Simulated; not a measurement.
Runs of the program on HfN. The structure is cubic, space group Fm-3m (No. 225). Conventional cell: a = 4.512 Å, b = 4.512 Å, c = 4.512 Å, α = 90.00°, β = 90.00°, γ = 90.00°. Hf (site symmetry m-3m) has 6 N at 2.26 Å as nearest neighbours. N (site symmetry m-3m) has 6 Hf at 2.26 Å as nearest neighbours.

| task | level | U | cell | gap on the mesh (eV) | pressure (GPa) | V0 of scaled cells (Å³/atom) | relaxed volume (Å³/atom) | B0 (GPa) |
| --- | --- | --- | --- | --- | --- | --- | --- | --- |
| relaxation of cell and atoms | LDA+U | Hf d U = 2 eV | relaxed | none | 0.0 | - | 11.26 | - |
| relaxation of cell and atoms | LDA+U | Hf d U = 5 eV | relaxed | none | 0.0 | - | 11.45 | - |
| relaxation of cell and atoms | LDA+U | Hf d U = 8 eV | relaxed | none | 0.0 | - | 11.67 | - |
| relaxation of cell and atoms | LDA+U | Hf d U = 6 eV | relaxed | none | 0.0 | - | 11.52 | - |
| relaxation of cell and atoms | LDA | - | relaxed | - | 0.0 | - | (a) | - |
| relaxation of cell and atoms | LDA+U | Hf d U = 4 eV | relaxed | none | 0.0 | - | 11.38 | - |
| equation of state | LDA | - | as given | - | - | 11.15 | - | 301 |
| relaxation of cell and atoms | LDA+U | Hf d U = 3 eV | relaxed | none | 0.0 | - | 11.32 | - |
| equation of state | r2SCAN | - | as given | - | - | (c) | - | (b) |

Alike in all rows: potentials or basis all-electron LAPW, scalar-relativistic; no spin polarisation; k mesh 10 × 10 × 10; smearing fermi-dirac 0.05 eV; basis error allowed 0.001 eV/atom.

Task: Estimate the missing entries.

Result: (a) 11.15; (b) 282; (c) 11.59.

Caveats: U is the effective U less J, on atomic orbitals that reach past the spheres (some runs); U without spin polarisation on a metal has little footing (some runs).

A k mesh can miss the band edges, and the runs leave out spin-orbit coupling on Hf.

A gap of «none» marks a metal or a gap under the smearing width.

Runs at the PBE level aren't shown here.

Wall-clock times with 2 atoms in the input: LDA cell relaxation, 41 s; LDA+U cell relaxation (6 runs), 47 to 61 s each; LDA equation of state, 84 s; r2SCAN equation of state, 1.7 min. They ran on one thread of AMD EPYC 7R13 (Zen 3) or Arm Neoverse V1. This isn't a like-for-like benchmark. The hosts were shared with other jobs. The program was a development build.
